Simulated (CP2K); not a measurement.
## TiRh under changes of volume

One of the cells (15.116 Å³/atom); the others are scaled copies at fixed shape and fractional positions:

```
Rh Ti
1.0
     3.11520    0.00000    0.00000
     0.00000    3.11520    0.00000
     0.00000    0.00000    3.11520
Rh Ti
1 1
Direct
  0.00000 0.00000 0.00000
  0.50000 0.50000 0.50000
```

The cell comes from a database or a generator and needn't be the stable form of this composition.

| Quantity | Value |
| --- | --- |
| Program | CP2K 2026.2 |
| Functional | r2SCAN |
| Potentials or basis | POTENTIAL_UZH Rh GTH-SCAN-q17, Ti GTH-SCAN-q12; TZVP-MOLOPT-SCAN-GTH basis |
| Density cutoff | 9184 eV |
| k mesh | 9 × 9 × 9 |
| Occupations | fermi-dirac, width 0.05 eV |
| Spin | no spin polarisation |

```tsv
volume (Å³/atom)	energy over the lowest point (meV/atom)	pressure (GPa)
14.209	35.44	13.9
14.511	16.31	8.9
14.813	3.98	4.2
15.116	0.00	0.1
15.418	?	?
15.720	13.79	-7.1
16.023	30.12	-10.1
```

Q: What does the run at 15.418 Å³/atom give?

A: Energy over the lowest point 3.52 meV/atom; pressure -3.7 GPa.

Worked out: A Birch-Murnaghan fit of order 3 (a polynomial in V^(-2/3)) to the other rows has its minimum at 15.13 Å³/atom with B0 = V·E''(V) = 193 GPa (rough, since the energies scatter). It gives 3.39 meV/atom at 15.418 Å³/atom, against the run's 3.52, and -dE/dV = -3.6 GPa, against -3.7.

Energies are extrapolated to zero smearing.

Caveats: the basis of atomic orbitals isn't converged, which shifts pressures, moduli and gaps.

Run times: 7 timed runs behind this (r2SCAN single point; inputs of 2 atoms) needed 2.7 to 3.5 min of wall time each (median 3 min), on one thread of Arm Neoverse V2. Launch command: `OMP_NUM_THREADS=1 cp2k.psmp -i tirh_eos.inp -o tirh_eos.out`. The hosts were shared with other jobs, which can slow a run.
